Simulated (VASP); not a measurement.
A calculation with VASP 6.6.1 of HgS (ASE script, structure typed inline):

Contents of run.py:

```python
from ase import Atoms
from ase.calculators.vasp import Vasp
from ase.dft.bandgap import bandgap

atoms = Atoms(
    ['Hg', 'S'],
    cell=[[0.0, 2.92585, 2.92585], [2.92585, 0.0, 2.92585], [2.92585, 2.92585, 0.0]],
    scaled_positions=[[0.0, 0.0, 0.0], [0.75, 0.75, 0.75]],
    pbc=True,
)
calc = Vasp(
    directory='calc',
    xc='lda',
    pp='LDA',
    setups='materialsproject',
    prec='Accurate',
    encut=520,
    ediff=1e-07,
    ismear=0,
    sigma=0.1,
    lreal=False,
    lasph=True,
    nelm=100,
    algo='Normal',
    isif=2,
    lwave=False,
    lcharg=False,
    kpts=[8, 8, 8],
    gamma=True,
    nbands=16,
)
atoms.calc = calc

print('energy (eV):', atoms.get_potential_energy())
print('free energy (eV):', atoms.get_potential_energy(force_consistent=True))
print('forces (eV/A):')
print(atoms.get_forces())
print('stress (eV/A^3, Voigt):', atoms.get_stress())
print('Fermi level (eV):', calc.get_fermi_level())
gap, top, bottom = bandgap(calc)
print('band gap (eV):', gap, 'from (spin, k, band)', top, 'to', bottom)
```

Potentials or basis: VASP PAW LDA potentials, release 64 (Hg, S).

Command:

```sh
$ python run.py
```

Measurements of this composition are mostly on another form, of space group No. 152.

**Question.** Write the same calculation in another form: native input, structure from a POSCAR.

**Answer.** As run:

File INCAR:

```
PREC = Accurate
ENCUT = 520
EDIFF = 1E-6
ISMEAR = 0
SIGMA = 0.1
LREAL = F
LASPH = T
NELM = 60
ALGO = Normal
ISIF = 2
LWAVE = F
LCHARG = F
GGA = CA
NBANDS = 16
```

Contents of KPOINTS:

```
regular mesh
0
Gamma
  8 8 8
```

The input POSCAR:

```
HgS
4.1378
    0.000000000000      0.707102808256      0.707102808256
    0.707102808256      0.000000000000      0.707102808256
    0.707102808256      0.707102808256      0.000000000000
Hg S
1 1
Direct
    0.0000000000      0.0000000000      0.0000000000
    0.7500000000      0.7500000000      0.7500000000
```

Potentials or basis: VASP PAW LDA potentials, release 64 (Hg, S).

Command:

```bash
$ cat potpaw_LDA.64/Hg/POTCAR potpaw_LDA.64/S/POTCAR > POTCAR
$ mpirun -np 1 vasp_std > vasp.out
```

Both were run:

|  | ASE script, structure typed inline | native input, structure from a POSCAR |
| --- | --- | --- |
| Pressure | -0.8 GPa | -0.8 GPa |
| Band gap on the k mesh | none (metal or under the smearing width) | none (metal or under the smearing width) |

Keys that steer only the numerical path or the files written may differ.

Time and hardware: of two timed runs behind this (LDA single point; inputs of 2 atoms), the shorter took 13 s of wall time and the longer 20 s, on one MPI rank of Intel Xeon Platinum 8375C (Ice Lake). The hosts were shared, so the times are rough.
